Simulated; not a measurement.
Input of a run:

Contents of input.yaml:

```yaml
crystal:
  lattice:
    - [-2.34185, 1.7113, 0.0]
    - [0.85003, 0.0, -5.05787]
    - [-2.34185, -5.1339, 0.0]
  atoms:
    - { symbol: Cu, position: [0.24799691, 0.00060149, 0.24329664] }
    - { symbol: Cu, position: [0.74799691, 0.00060149, 0.74329664] }
    - { symbol: Cu, position: [0.99799691, 0.50060149, 0.49329664] }
    - { symbol: Cu, position: [0.49799691, 0.50060149, 0.99329664] }
    - { symbol: O, position: [0.70719691, 0.75060149, 0.28409664] }
    - { symbol: O, position: [0.20719691, 0.75060149, 0.78409664] }
    - { symbol: O, position: [0.78879691, 0.25060149, 0.20249664] }
    - { symbol: O, position: [0.30482166, 0.24578955, 0.75612355] }
hamiltonian:
  xc: lda
  pseudopotentials: { kind: paw }
  hubbard: { sites: [{ species: Cu, l: d, u_eff: 5.3 }] }
kpoints:
  mp_grid: { grid: [9, 5, 5] }
  band_path:
    path:
      - [[0.0, 0.0, -0.5], [0.0, 0.0, 0.0], [0.0, 0.5, 0.0]]
      - [[0.0, 0.5, -0.5], [0.0, 0.0, 0.0], [0.5, -0.5, 0.0]]
      - [[0.5, -0.5, -0.5], [0.0, 0.0, 0.0], [0.5, 0.0, 0.0]]
      - [[0.5, 0.0, -0.5], [0.0, 0.0, 0.0]]
    npoints: 10
scf:
  occupations: { method: fermi_dirac, width: 0.05 }
  n_extra_bands: 20
output:
  forces: true
  stress: true
  eigenvalues: true
  fatbands: true
```

Potentials or basis: built-in PAW.

The run is started by

```console
$ dft run input.yaml --threads 4 --pin off --max-ram 11264MiB --backend cpu --events-out ev --progress --plain --runs-dir out
```

(1) What does it give for the largest force?

(2) Predict the pressure.

## Answers

(1) 2.448 eV/Å.

(2) -3.8 GPa.

Caveat: the pressure holds a Pulay correction of +0.9 GPa for the finite cutoff; the run has no spin polarisation; U without spin polarisation on a metal has little footing; the PAW data sets come from PBE, with cores solved anew for the run's functional, which leaves a small shift of forces and pressure; forces of over 1 eV/Å show positions far from the minimum, so gaps and moduli don't describe the material at rest.

Timing: the LDA+U band structure behind this (8 atoms in its input) took 47 s on 4 threads of Arm Neoverse V1, with a peak memory of 0.87 GiB. The host was shared, and the program was a development build.
